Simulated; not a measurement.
# ¹⁷O NMR of the central transition in La2GeO5

Cell: a Materials Project structure (computed, not necessarily an observed phase), atoms as given.

Space group P2_1/c (No. 14); a = 9.6081, b = 7.4727, c = 7.1014 Å, β = 107.41°.

```
site  Wyckoff  site symmetry       x       y       z
 La1       4e              1  0.3825  0.6446  0.0836
 La3       4e              1  0.9783  0.3752  0.7653
  Ge       4e              1  0.2980  0.4117  0.5402
 O13       4e              1  0.5919  0.7727  0.4473
 O14       4e              1  0.1102  0.1376  0.9903
 O16       4e              1  0.8862  0.1212  0.5510
 O19       4e              1  0.6307  0.0451  0.7501
 O22       4e              1  0.2913  0.9236  0.8557
```

One atom of each set is listed.

All values are calculated (DFT, r2SCAN, plane waves and PAW, scalar-relativistic, 500 eV cutoff, Γ-centred 3×3×4 k-points, Fermi–Dirac smearing 0.02 eV), not measured.

¹⁷O has I = 5/2 and Q = -25.58 mb (Pyykkö 2018); at 7.05 T its Larmor frequency is ν₀ = 40.7 MHz. Only the quadrupole interaction is simulated: positions count from each site's isotropic chemical shift, and J coupling is left out, as are shift anisotropy and dipolar coupling, which fast spinning averages.

Problem. Give C_Q, η, the quadrupolar product P_Q = |C_Q|(1 + η²/3)^½, the second-order isotropic shift and the breadth of the pattern (fast magic-angle spinning) for each O site.

Solution. 

```json
{"site": "O13", "first shell": "1 Ge at 1.72 Å; also 3 La at 2.56–2.92 Å", "C_Q (MHz)": "-5.58", "η": "0.14", "P_Q (MHz)": "5.59", "δ_QIS (ppm)": "-113", "breadth (kHz)": "10.3"}
{"site": "O14", "first shell": "1 Ge at 1.77 Å; also 3 La at 2.47–2.63 Å", "C_Q (MHz)": "-4.67", "η": "0.20", "P_Q (MHz)": "4.70", "δ_QIS (ppm)": "-79.9", "breadth (kHz)": "7.35"}
{"site": "O16", "first shell": "4 La at 2.40–2.48 Å", "C_Q (MHz)": "0.416", "η": "0.27", "P_Q (MHz)": "0.421", "δ_QIS (ppm)": "-0.642", "breadth (kHz)": "0.0597"}
{"site": "O19", "first shell": "1 Ge at 1.75 Å; also 3 La at 2.45–2.72 Å", "C_Q (MHz)": "-4.61", "η": "0.24", "P_Q (MHz)": "4.65", "δ_QIS (ppm)": "-78.2", "breadth (kHz)": "7.23"}
{"site": "O22", "first shell": "1 Ge at 1.78 Å; also 3 La at 2.40–2.62 Å", "C_Q (MHz)": "-4.41", "η": "0.04", "P_Q (MHz)": "4.41", "δ_QIS (ppm)": "-70.6", "breadth (kHz)": "6.24"}
```

δ_QIS = −(ν_Q²/30ν₀²)[I(I+1) − 3/4](1 + η²/3) × 10⁶ ppm with ν_Q = 3|C_Q|/[2I(2I−1)]; it falls as 1/B₀² in ppm, and the breadth as 1/B₀ in kHz.

At O13, O14, O19 and O22 V_zz points along its bond to Ge (within 9°) in each case.

Without spin–orbit coupling (the program notes it for La) the gradients can shift by some per cent, and by up to a factor of two, as the program warns.

The run took 5.5 min of wall time (5.5 min of CPU time) and 2.3 GiB at its peak, on 1 thread of Arm Neoverse V2 (aarch64; 8 cores open to the job, memory cap 3.0 GiB, no GPU), a shared host with a load of 0.6 a core.
